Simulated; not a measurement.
SiO2, DFT, PBEsol, all-electron PAW with datasets made for the crystal, scalar-relativistic, run on 2 threads of Arm Neoverse V2 on a shared host.

The cell is COD entry 9001276, as deposited and not checked against the literature; nothing was relaxed. The listed cell was then made from it by scaling, straining or moving an atom.

Command: `dft run input.yaml --threads 2 --pin off --max-ram 8192MiB --backend cpu --events-out ev --progress --plain --runs-dir out`

```yaml
crystal:
  lattice:
    - [4.1801, -0.041801, -0.041801]
    - [-0.041801, 4.1801, -0.041801]
    - [-0.026678, -0.026678, 2.6678]
  atoms:
    - { symbol: Si, position: [0.0, 0.0, 0.0] }
    - { symbol: Si, position: [0.5, 0.5, 0.5] }
    - { symbol: O, position: [0.3067, 0.3067, 0.0] }
    - { symbol: O, position: [0.1933, 0.8067, 0.5] }
    - { symbol: O, position: [0.6933, 0.6933, 0.0] }
    - { symbol: O, position: [0.8067, 0.1933, 0.5] }
kpoints:
  mp_grid: { grid: [6, 6, 9] }
scf:
  occupations: { method: fermi_dirac, width: 0.03 }
hamiltonian:
  xc: pbesol
  pseudopotentials: { kind: all_electron, datasets: crystal }
output:
  forces: true
  stress: true
  eigenvalues: true
  efg: { contact_densities: true }
```

Task: How large is the problem that the program sets up?

Result: 97 irreducible k-points, 1395 plane waves at Γ, 22 bands.

Task: About how long does it take, and how much memory does it use?

Result: 21 s of wall time for 8 SCF iterations, with a peak of 1.1 GiB. Times on shared machines scatter by tens of per cent.

Task: And the same cell and mesh by PAW with the default files, asked for forces, stress, eigenvalues, efg, on the same hardware?

Result: 3.4 s, peak memory 0.37 GiB.
